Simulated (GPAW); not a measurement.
# SiS2 (I-42d) in GPAW: equation of state

How stiff is SiS2 in PBE, and what volume does it want? The cell is scaled to several volumes.

Program: GPAW 26.7.0. These are calculated values, not measurements. Logs are shortened: lines on timing, memory, paths and dates and some standing lists are left out, and cuts for length are marked. The log counts tension as positive stress, the text compression.

## 1. Starting point

Symmetry: I-42d, No. 122, tetragonal system. Conventional cell: a = 5.559 Å, b = 5.559 Å, c = 8.674 Å, α = 90.00°, β = 90.00°, γ = 90.00°. Around S (site symmetry 2) lie 2 Si at 2.14 Å. Si (site symmetry -4) is surrounded by 4 S at 2.14 Å.

The cell comes from a database or a generator and needn't be the stable form of this composition.

## 2. Equation of state, PBE

The input, run.py:

```python
from ase import Atoms
from ase.eos import EquationOfState
from ase.io import Trajectory
from ase.units import GPa
from gpaw import GPAW, PW

atoms = Atoms(['S', 'S', 'S', 'S', 'Si', 'Si'],
              cell=[[-2.7796146958, 2.7796146958, 4.3369798791],
                    [2.7796146958, -2.7796146958, 4.3369798791],
                    [2.7796146958, 2.7796146958, -4.3369798791]],
              scaled_positions=[[0.65798887, 0.625, 0.53298887],
                                [0.375, 0.90798887, 0.03298887],
                                [0.875, 0.34201113, 0.96701113],
                                [0.09201113, 0.125, 0.46701113],
                                [0.0, 0.0, 0.0],
                                [0.75, 0.25, 0.5]],
              pbc=True)

traj = Trajectory('eos.traj', 'w')
volumes, energies = [], []
for x in [0.94, 0.96, 0.98, 1.0, 1.02, 1.04, 1.06]:
    a = atoms.copy()
    a.set_cell(atoms.cell * x**(1 / 3), scale_atoms=True)
    calc = GPAW(mode=PW(600),
                xc='PBE',
                kpts={'size': (7, 7, 7), 'gamma': True},
                occupations={'name': 'fermi-dirac', 'width': 0.05},
                nbands=30,
                convergence={'density': 1e-05, 'energy': 1e-05},
                maxiter=150,
                txt=f'eos-{x:.2f}.txt')
    a.calc = calc
    energies.append(a.get_potential_energy(force_consistent=True))
    volumes.append(a.get_volume())
    p = -a.get_stress()[:3].mean() / GPa
    calc.write(f'eos-{x:.2f}.gpw')
    traj.write(a)
    print(f'{x:.2f} {volumes[-1]:10.4f} A^3 {energies[-1]:14.6f} eV {p:9.3f} GPa', flush=True)

v0, e0, B = EquationOfState(volumes, energies, eos='birchmurnaghan').fit()
print(f'V0 = {v0:.4f} A^3, E0 = {e0:.6f} eV, B0 = {B / GPa:.2f} GPa')
```

Potentials or basis: GPAW PAW data sets (gpaw-data 1.2.1), pw.

The run is started by

```bash
> OMP_NUM_THREADS=1 python run.py
```

Log:

```text
__  _  _
 | _ |_)|_||  |
 |__||  | ||/\| - 26.7.0

Input parameters:
  mode=PW(ecut=600.0),
  convergence={'density': 1e-05, 'energy': 1e-05},
  kpts=MonkhorstPack(size=(7, 7, 7), gamma=True),
  maxiter=150,
  nbands=30,
  occupations=Occupations(name='fermi-dirac', width=0.05),
  xc=XC(name='PBE')

Diagonalizing LCAO Hamiltonian
Converting LCAO to pw mode

           S
             S
          Si  S

        Si
            S

Atoms  # Å, Bohr magnetons
|   | symbol |         x |         y |         z |    initial magnetic moments |
|---|--------|-----------|-----------|-----------|-----------------------------|
| 0 |      S |  1.361436 |  1.541085 |  3.186334 | ( 0.0000,  0.0000,  0.0000) |
| 1 |      S |  1.541085 | -1.361436 |  5.310557 | ( 0.0000,  0.0000,  0.0000) |
| 2 |      S |  1.181787 |  4.084308 |  1.062111 | ( 0.0000,  0.0000,  0.0000) |
| 3 |      S |  1.361436 |  1.181787 | -1.062111 | ( 0.0000,  0.0000,  0.0000) |
| 4 |     Si |  0.000000 |  0.000000 |  0.000000 | ( 0.0000,  0.0000,  0.0000) |
| 5 |     Si | -0.000000 |  2.722872 |  2.124223 | ( 0.0000,  0.0000,  0.0000) |

Unit cell  # Å
| periodic |         x |         y |         z |  lengths |     angles |
|----------|-----------|-----------|-----------|----------|------------|
|      yes | -2.722872 |  2.722872 |  4.248445 | 5.733877 | 123.297647 |
|      yes |  2.722872 | -2.722872 |  4.248445 | 5.733877 | 123.297647 |
|      yes |  2.722872 |  2.722872 | -4.248445 | 5.733877 |  84.377312 |

Number of symmetries: 4
Symmetry operations  # r_c * U_cc + t_c -> r_c
|   | kind |            matrix            |
|---|------|------------------------------|
| 0 |  E   |  1, 0, 0,  0, 1, 0,  0, 0, 1 |
| 1 |  C2  |  0, 1, 0,  1, 0, 0, -1,-1,-1 |
| 2 |  S4  |  0, 0, 1, -1,-1,-1,  0, 1, 0 |
| 3 |  S4  | -1,-1,-1,  0, 0, 1,  1, 0, 0 |

BZ-sampling:
  Number of BZ points: 343
  Number of IBZ points: 52

  Monkhorst-Pack size: [7, 7, 7]
  Monkhorst-Pack shift: [0, 0, 0]

K-points  # in reciprocal-cell coordinates
|     |                                coordinates |     weight |
|-----|--------------------------------------------|------------|
|   0 | (  0.00000000,   0.00000000,   0.00000000) | 0.00291545 |
|   1 | (  0.14285714,  -0.14285714,   0.00000000) | 0.01166181 |
|   2 | (  0.14285714,  -0.14285714,   0.14285714) | 0.01166181 |
|   3 | (  0.14285714,   0.00000000,   0.00000000) | 0.02332362 |
|   4 | (  0.14285714,   0.14285714,  -0.14285714) | 0.00583090 |
|   5 | (  0.28571429,  -0.28571429,  -0.14285714) | 0.01166181 |
|   6 | (  0.28571429,  -0.28571429,   0.00000000) | 0.01166181 |
|   7 | (  0.28571429,  -0.28571429,   0.14285714) | 0.01166181 |
|   8 | (  0.28571429,  -0.28571429,   0.28571429) | 0.01166181 |
|   9 | (  0.28571429,  -0.14285714,  -0.14285714) | 0.02332362 |
| ... |                                            |            |
|  51 | (  0.42857143,   0.42857143,   0.42857143) | 0.02332362 |

Plane wave coefficients: 4241
Cutoff: 600.0 eV

Spin-components: 1 (collinear spins)
Bands:           30
Projectors:      30
Spin-degeneracy: 2
Datatype:        complex128

Parallelization:
  kpt:    1
  domain: 1
  band:   1

Density:
  Valence electrons: 32.0
  Components: 1
  Grid points: [35 35 35]
  Charge: 0.0  # |e|

Potential:
  Grid points: [35 35 35]

species:
  S:
    name:    Sulfur
    Z:       16.0
    valence: 6
    core:    10
    charge:  0.0  # [|e|]
    compensation charges:
      type: gauss
      rc: 0.24  # [Å]
      lmax: 2
    cutoffs:
      filter: 1.77  # [Å]
      core: 1.66  # [Å]
    projectors
    | kind |    occ | energy [eV] | rcut [Å] |
    |------|--------|-------------|----------|
    |   3s |  2.000 |     -17.254 |    0.974 |
    |   3p |  4.000 |      -7.008 |    0.979 |
    |    s |        |       9.957 |    0.974 |
    |    p |        |      20.203 |    0.979 |
    |    d |        |       0.000 |    0.900 |

    Using partial waves for S as LCAO basis

  Si:
    name:    Silicon
    Z:       14.0
    valence: 4
    core:    10
    charge:  0.0  # [|e|]
    compensation charges:
      type: gauss
      rc: 0.33  # [Å]
      lmax: 2
    cutoffs:
      filter: 1.86  # [Å]
      core: 2.06  # [Å]
    projectors
    | kind |    occ | energy [eV] | rcut [Å] |
    |------|--------|-------------|----------|
    |   3s |  2.000 |     -10.812 |    1.058 |
    |   3p |  2.000 |      -4.081 |    1.058 |
    |    s |        |      16.399 |    1.058 |
    |    p |        |      23.130 |    1.058 |
    |    d |        |       0.000 |    1.058 |

    Using partial waves for Si as LCAO basis

Reference energy: -59203.168091  # eV

eigensolver:
  PPCG
  Converge bands: occupied
  niter=2

density mixing:
  MSR1-Mixer
  Pratt-step length: 0.05
  Maximum mixing coefficient: 0.75
  Old densities: 10
  SVD Regularization: 0.005
  Good broyden scale: 1.0
  Trust region scale: 1.0
  Backstep threshold: 4.0
  History deletion threshold: 6.0
  Fourier metric: weight=20.0, sigma=0.015

occupation numbers:
  Fermi-Dirac:
    width: 0.0500  # eV

poisson solver:
  ecut: 4800.0  # eV

xc functional:
  name: PBE with 2 nearest neighbor stencil

convergence criteria:
- Maximum integral of absolute [dens]ity change: 1e-05 electrons / valence electron
- Maximum [total energy] change in last 3 cyles: 1e-05 eV / valence electron
- Maximum integral of absolute [eigenst]ate change: 4e-08 eV^2 / valence electron
maximum number of iterations: 150

SCF iterations
|iter     | |      energy | eigst |  dens |
|---------|-|-------------|-------|-------|
|iter:   1| |  -31.069577 | +0.20 |       |
|iter:   2| |  -31.029756 | -1.61 | -0.94 |
|iter:   3| |  -30.735671 | -1.38 | -0.97 |
|iter:   4| |  -30.584196 | -1.98 | -1.40 |
|iter:   5| |  -30.578141 | -3.28 | -1.83 |
|iter:   6| |  -30.579118 | -4.13 | -2.14 |
|iter:   7| |  -30.579206 | -5.22 | -2.87 |
|iter:   8| |  -30.579207c| -6.70 | -3.73 |
|iter:   9| |  -30.579207c| -7.68c| -4.19 |
|iter:  10| |  -30.579207c| -7.70c| -4.55 |
|iter:  11| |  -30.579207c| -8.29c| -5.22c|

Converged in 11 steps
Energy contributions relative to reference atoms: (reference = -59203.168091)

Energy contributions:
  Kinetic:          56.248952
  Coulomb:         -50.336862
  Zero:              0.250946
  External:          0.000000
  Xc:              -36.742243
  Entropy:          -0.000000
  Spinorbit:         0.000000
  ----------------------------
  Free energy:     -30.579207
  Extrapolated:    -30.579207

dipole moment: (-4.899319, -6.863582, -9.176715)  # |e|*Ang

Fermi level: 5.458
Eigenvalues  # (at kpt = [0.000, 0.000, 0.000])
| band index |      eig [eV] | occ [0-2] |
|------------|---------------|-----------|
|          0 |       -11.154 |     2.000 |
|        ... |               |           |
|          8 |        -0.632 |     2.000 |
|          9 |         0.024 |     2.000 |
|         10 |         1.544 |     2.000 |
|         11 |         2.007 |     2.000 |
|         12 |         2.007 |     2.000 |
|         13 |         2.912 |     2.000 |
[... 8 lines left out ...]
|         22 |        11.087 |     0.000 |
|         23 |        11.087 |     0.000 |
|        ... |               |           |
|         29 |        14.473 |     0.000 |

Gap: 3.141 eV
Transition (v -> c):
  (s=0, k=27, n=15, [0.43, -0.29, 0.29]) -> (s=0, k=0, n=16, [0.00, 0.00, 0.00])
Direct/indirect transitions are different
Direct gap: 3.238 eV
Transition at: (s=0, k=0, n=15, [0.00, 0.00, 0.00])

Stress tensor  # eV/Ang^3
|         x |         y |         z |
|-----------|-----------|-----------|
| -0.056779 | -0.000000 |  0.000000 |
| -0.000000 | -0.056779 |  0.000000 |
|  0.000000 |  0.000000 | -0.043686 |

# Writing to eos-0.94.gpw (mode='')
```

It took 7 min on 1 thread of AMD EPYC 9R45 (Zen 5), shared host; peak memory 1 GiB.

What came out:

```yaml
Equilibrium_volume: 23.08 Å³/atom
Bulk_modulus_at_fixed_shape_and_positions: 73 GPa
Pressure_derivative_of_the_bulk_modulus: 4.4
```

Energy against volume, from the lowest point:
```csv
volume (Å³/atom),energy (meV/atom)
20.999,50.20
21.446,29.71
21.892,14.99
22.339,5.47
22.786,0.63
23.233,0.00
23.679,3.16
```

Caveat: the cell was scaled at fixed shape and fractional positions, which overstates the stiffness of a crystal with free parameters, most of all of layers and chains.
